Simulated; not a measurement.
# YAs: what changed settings do

All trials start from this input:

```yaml
crystal:
  lattice:
    - [0.0, 2.893, 2.893]
    - [2.893, 0.0, 2.893]
    - [2.893, 2.893, 0.0]
  atoms:
    - { symbol: "Y", position: [0.0, 0.0, 0.0] }
    - { symbol: As, position: [0.5, 0.5, 0.5] }
basis:
  ecutwfc: 420
kpoints:
  mp_grid: { grid: [4, 4, 4] }
hamiltonian:
  xc: pbe
scf:
  occupations: { method: gaussian, width: 0.1 }
output:
  forces: true
  stress: true
  eigenvalues: true
```

Command:

```bash
dft run input.yaml --threads 1 --pin off --max-ram 1331MiB --backend cpu --events-out ev --progress --plain --runs-dir out
```

The run converges in 6 SCF iterations on 8 irreducible k-points: pressure 1.74 GPa, no gap.

Settings here are deliberately varied, not converged. Each trial's input is given as a difference from the reference's; energies are extrapolated to zero smearing where there is one, and pressure is positive in compression. Charged cells sit in a uniform background, and their pressures hang on that convention.

**Question.** Trial 1:

```diff
 kpoints:
-  mp_grid: { grid: [4, 4, 4] }
+  mp_grid: { kspacing: 0.88 }
 scf:
+  n_extra_bands: 2
```

How does this run end?

**Answer.** The run converges in 6 SCF iterations on 4 irreducible k-points: energy 95.9 meV per atom above the reference, pressure 1.89 GPa, no gap.

**Question.** Trial 2:

```diff
 crystal:
+  symmetry: { detect: false }
-basis:
-  ecutwfc: 420
+basis: {}
 hamiltonian:
+  pseudopotentials: { kind: nc }
 scf:
-  occupations: { method: gaussian, width: 0.1 }
+  occupations: { method: tetrahedron }
```

What does the program give?

**Answer.** The run converges in 7 SCF iterations on 36 irreducible k-points: at 1143 eV, the cutoff that these potentials take when none is typed, pressure 2.55 GPa, no gap. It warns that the printed bands weren't solved further after the SCF; that forces and stress under tetrahedra may miss the energy's slope.

**Question.** Trial 3:

```diff
+total_charge: 0.25
 basis:
+  ecutrho_ratio: 3
 kpoints:
-  mp_grid: { grid: [4, 4, 4] }
+  mp_grid: { grid: [3, 4, 2] }
 hamiltonian:
+  hubbard: { sites: [{ species: "Y", l: d, u_eff: 2.8 }] }
 scf:
+  n_extra_bands: 0
+  max_iter: 80
+  convergence: { dr2_threshold: "1e-6 eV" }
+magnetisation:
+  spin_polarized: true
```

What does the program give?

**Answer.** The program refuses the input:

```text
Error: YAML parse error: error: line 27 column 1: unknown field `magnetisation`, expected one of crystal, accuracy, basis, kpoints, hamiltonian, magnetization, projection, total_charge, correlation, batch, efield, external_charges, scf, relax, neb, saddle, md, ramp, phonons, dielectric, real_time …
```

Next try, without the unknown key:

```diff
-magnetisation:
-  spin_polarized: true
```

The program refuses the input:

```text
Error: inconsistent input (scf.n_extra_bands, scf.occupations.method): n_bands = 13 leaves no empty band above the 13 bands per channel that the deck's 25.75 electrons occupy, and the occupations search for the Fermi level (a smearing at a finite width, or tetrahedra): a level found among occupied bands alone can fill a metal as an insulator …
```

Next try, with these keys changed back:

```diff
 scf:
-  n_extra_bands: 0
```

The run converges in 6 SCF iterations on 14 irreducible k-points: pressure 10.16 GPa (with the neutralising background of the charged cell), no gap. It warns that the density cutoff lies under the recommended one; that the count of filled bands differs between k-points; that the SCF threshold is loose for the forces; that the SCF threshold is loose for the stress; that the mesh lowers the symmetry. Under a U the state reached may not be the lowest.

**Question.** Trial 4:

```diff
+total_charge: 0.5
-basis:
-  ecutwfc: 420
+basis: {}
 kpoints:
-  mp_grid: { grid: [4, 4, 4] }
+  mp_grid: { grid: [2, 2, 2] }
 hamiltonian:
+  hubbard: { sites: [{ species: "Y", l: d, u: 6.4, j: 0.58 }] }
+  pseudopotentials: { kind: nc }
 scf:
+  mixing: { beta: 0.78, q_tf: 0.46 }
+  initial_density: { chi_scale: 0, normalization: atom }
+  max_iter: 79
 output:
+  efg: {}
```

How does this run end?

**Answer.** The program refuses the input:

```text
Error: output.efg without hamiltonian.pseudopotentials.kind: paw|paw_fr|all_electron or hamiltonian.pseudopotentials.kind: all_electron — the all-electron EFG reconstruction needs the PAW one-centre densities; drop the efg request …
```

Next try, with these keys changed back:

```diff
-basis: {}
+basis:
+  ecutwfc: 420
 hamiltonian:
-  pseudopotentials: { kind: nc }
```

The run converges in 8 SCF iterations on 3 irreducible k-points: pressure 21.39 GPa (with the neutralising background of the charged cell), no gap. It warns that the count of filled bands differs between k-points; that field gradients leave spin–orbit coupling out.

**Question.** Trial 5:

```diff
 basis:
-  ecutwfc: 420
+  ecutwfc: "10 Ha"
 hamiltonian:
-  xc: pbe
+  xc: pbesol
+  hubbard: { sites: [{ species: "Y", l: d, u: 3.5, j: 0.47 }] }
```

What happens?

**Answer.** The run converges in 7 SCF iterations on 8 irreducible k-points: pressure 2.94 GPa, no gap. It warns that the cutoff lies under the recommended one, 420 eV for these potentials; that the count of filled bands differs between k-points.

**Question.** Trial 6 (origin moved):

```diff
 crystal:
   atoms:
-    - { symbol: "Y", position: [0.0, 0.0, 0.0] }
-    - { symbol: As, position: [0.5, 0.5, 0.5] }
+    - { symbol: "Y", position: [0.121, 0.037, 0.428] }
+    - { symbol: As, position: [0.621, 0.537, 0.928] }
 hamiltonian:
-  xc: pbe
+  xc: pbesol
 scf:
-  occupations: { method: gaussian, width: 0.1 }
+  occupations: { method: fermi_dirac, width: "300 K" }
+  eigensolver: { real_solve: false }
+  max_iter: 70
```

What happens?

**Answer.** The run converges in 6 SCF iterations on 8 irreducible k-points: pressure -1.38 GPa, no gap.